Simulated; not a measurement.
Al3Cu: what symmetry allows forces and stress to be

```xyz
4
Lattice="3.8568 0.0000 0.0000 0.0000 3.9745 0.0000 0.0000 0.0000 3.8568" Properties=species:S:1:pos:R:3 pbc="T T T"
Al    0.0000    1.9052    1.9284
Al    1.9284    0.4209    1.9284
Al    1.9284    1.9052    0.0000
Cu    0.0000   -0.2566    0.0000
```

The calculation used DFT PBE, scalar-relativistic, plane waves, PAW.

Cutoff 420 eV; k points 10×10×10 on the computed 4-atom cell (Γ-centred); Gaussian smearing, width 0.10 eV; no spin polarisation.

This distorted cell has space group P4mm, with 8 operations.

Task: Without a calculation: in which directions can each atom feel a force?

Result: A force must be left unchanged by every operation that keeps its atom in place, so it lies in the space that those operations leave fixed. Atoms that the group maps onto each other feel forces of one size.
```csv
atom,site symmetry,operations at the site,equivalent to atom,allowed force (Cartesian)
Al1,2mm.,4,1,"along (0.00, 1.00, 0.00)"
Al2,4mm,8,2,"along (0.00, 1.00, 0.00)"
Al3,2mm.,4,1,"along (0.00, 1.00, 0.00)"
Cu4,4mm,8,4,"along (0.00, 1.00, 0.00)"
```

That leaves 3 independent force components of 12, tied by 1 condition that the forces sum to zero, so 2 remain. A relaxation in this cell that keeps the symmetry moves the atoms in these directions alone.

Task: And the stress tensor?

Result: It must be invariant under the point group, which leaves 2 independent components: yz, xz, xy vanish; xx = zz.

Task: Do the computed values obey this?

Result: Yes. Forces (eV/Å):
```
Al1  0.000  1.728  0.000
Al2  0.000 -3.677  0.000
Al3  0.000  1.728  0.000
Cu4  0.000  0.222  0.000
```

Stress (GPa, compression positive, xx yy zz yz xz xy): 9.95 10.06 9.95 0.00 0.00 0.00. The program imposes the same operations on density, forces and stress, so this confirms the analysis and is no independent test of the calculation.

The PBE single point behind this (4 atoms in its input) took 39 s of wall time on one thread (processor not recorded). Launch command: `dft run input.yaml --threads 1 --pin off --max-ram 1331MiB --backend cpu --events-out ev --progress --plain --runs-dir out`. The program was a development build.
